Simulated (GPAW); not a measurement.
Runs of GPAW 26.7.0 on Na2S. The structure is cubic, space group Fm-3m (No. 225). Conventional cell: a = 6.547 Å, b = 6.547 Å, c = 6.547 Å, α = 90.00°, β = 90.00°, γ = 90.00°. Around S (site symmetry m-3m) lie 8 Na at 2.83 Å. Na (site symmetry -43m) is surrounded by 4 S at 2.83 Å. 

```tsv
task	level	potentials or basis	cell	k mesh	cutoff (eV)	convergence	supercell	supercell k mesh	displacement	relaxed first	gap on the mesh (eV)	pressure (GPa)	relaxed volume (Å³/atom)
phonons	PBE	GPAW PAW data sets (gpaw-data 1.2.1), pw	relaxed	5 × 5 × 5	680	density=1e-06 eigenstates=1e-09	1 × 1 × 1	5 × 5 × 5	0.02	cell	2.46	0.0	-
band structure	LDA	the program's PAW data sets (release 1.2.1) made for this functional, pw	as given	7 × 7 × 7	800	-	-	-	-	-	(a)	-2.1	-
band structure	PBEsol	PAW data sets generated in the run's folder for this functional, pw	as given	7 × 7 × 7	800	-	-	-	-	-	(b)	-0.5	-
relaxation of cell and atoms	PBEsol+D3(BJ)	PAW data sets generated in the run's folder for this functional, pw	relaxed	7 × 7 × 7	800	density=1e-05 forces=0.0001	-	-	-	-	(c)	0.0	21.74
band structure	r2SCAN	GPAW PAW data sets (gpaw-data 1.2.1), pw	as given	7 × 7 × 7	800	-	-	-	-	-	3.02	-0.3	-
relaxation of cell and atoms	PBEsol	PAW data sets generated in the run's folder for this functional, pw	relaxed	7 × 7 × 7	800	density=1e-05 forces=0.0001	-	-	-	-	2.42	0.0	22.95
single point	TB-mBJ	GPAW PAW data sets for LDA (gpaw-data 1.2.1), pw	as given	8 × 8 × 8	800	-	-	-	-	-	4.66	-	-
```

Alike in all rows: no spin polarisation; smearing fermi-dirac 0.05 eV.

Estimate the missing entries.

(a) 2.24; (b) 2.36; (c) 2.60.

Caveats: an odd mesh through Γ misses points on the zone boundary, where band edges often lie (some runs); the real-space grid changes only in steps as the cell moves (some runs); the PAW data sets were made with another functional, which shifts forces and pressure a little (some runs); the cutoff is short for stress and forces, so pressures can be off by a GPa or more (some runs); the LO-TO splitting is left out (some runs); a model potential gives levels but no total energy (some runs).

Not every run made on this cell is shown here.

Wall time of the runs: PBEsol cell relaxation (3 atoms), 53 s; PBE phonon run, 76 s; PBEsol+D3(BJ) cell relaxation (3 atoms), 78 s; LDA band structure (3 atoms), 85 s; PBEsol band structure (3 atoms), 87 s; TB-mBJ single point (3 atoms), 1.9 min; r2SCAN band structure (3 atoms), 4 min. They ran on one thread of various AMD EPYC, Arm Neoverse and Intel Xeon processors. Each time covers all that its run computed. The hosts were shared, so the times are rough.
